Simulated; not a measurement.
## HfNCl in 3 trial structures

HfNCl was placed in 3 structures, taken from a database of computed structures, borrowed from other compounds or built from prototypes, and relaxed with PBEsol and then r2SCAN+rVV10 in a PAW code, symmetry kept. Energies are static, from a final single point; gaps are the least over its mesh and special points. Computed values for non-magnetic cells; some structures come from databases, others from prototypes and may be hypothetical.

```tsv
start	ends in	volume (Å³/atom)	energy, r2SCAN+rVV10 (meV/atom)	gap, r2SCAN+rVV10 (eV)	shaken (PBEsol)
NaSnP type (No. 186)	P6_3mc	17.70	273	3.83	returns (6 atoms)
LiBC type (No. 194)	P6_3/mmc	13.34	2527	metal	falls 1969 meV
database cell R-3m (6 atoms)	R-3m	16.93	0	2.48	returns (6 atoms)
```
Energies count from the lowest cell; the last column tells what a randomly displaced small cell does when relaxed without symmetry, which tests only the distortions that fit it.

Of the symmetric cells the lowest is the one started from database cell R-3m (6 atoms), which ends in R-3m (No. 166), 273 meV an atom below the next (NaSnP type (No. 186)). Other structures, not tried here, could lie lower.

The falls are PBEsol's, in meV an atom on the shaken cell's own mesh; a cell that falls isn't a minimum, and its place in the table may change once it distorts.

The cells in order of energy (the first three):
- database cell R-3m (6 atoms): R-3m, 16.93 Å³ an atom. Hf has 4 N at 2.11–2.16 Å and 3 Cl at 2.74 Å; N has 4 Hf at 2.11–2.16 Å; Cl has 3 Hf at 2.74 Å.
- NaSnP type (No. 186): P6_3mc, 17.70 Å³ an atom. Hf is surrounded by 3 N at 2.05 Å and 3 Cl at 2.70 Å; N is surrounded by 3 Hf at 2.05 Å; Cl is surrounded by 3 Hf at 2.70 Å.
- LiBC type (No. 194): P6_3/mmc, 13.34 Å³ an atom. Hf has 6 N at 2.72 Å and 6 Cl at 2.72 Å and 2 Hf at 2.88 Å; N has 3 Cl at 2.31 Å and 6 Hf at 2.72 Å; Cl has 3 N at 2.31 Å and 6 Hf at 2.72 Å.

The lowest symmetric cell:
```yaml
crystal:
  lattice:
    - [1.78275, 1.02927, 9.22403]
    - [-1.78275, 1.02927, 9.22403]
    - [0.00000, -2.05854, 9.22403]
  atoms:
    - { symbol: Hf, position: [0.88038, 0.88038, 0.88038] }
    - { symbol: Hf, position: [0.11962, 0.11962, 0.11962] }
    - { symbol: N, position: [0.80245, 0.80245, 0.80245] }
    - { symbol: N, position: [0.19755, 0.19755, 0.19755] }
    - { symbol: Cl, position: [0.61218, 0.61218, 0.61218] }
    - { symbol: Cl, position: [0.38782, 0.38782, 0.38782] }
```

Spin-orbit coupling is left out, which matters wherever the heavy atoms make up the band edges.

Wall time of the runs with 6 atoms in the input: r2SCAN+rVV10 single point (3 runs), 39 to 94 s each; PBEsol relaxation (6 runs), 55 s to 16 min each; r2SCAN+rVV10 relaxation (3 runs), 72 s to 4.8 min each. They ran on 2 threads of various Arm Neoverse and Intel Xeon processors. Launch command: `dft run input.yaml --threads 2 --pin off --max-ram 2211MiB --backend cpu --events-out ev --progress --plain --runs-dir out`. The times give a sense of scale, and aren't a controlled comparison. The hosts were shared with other jobs. The program was a development build.
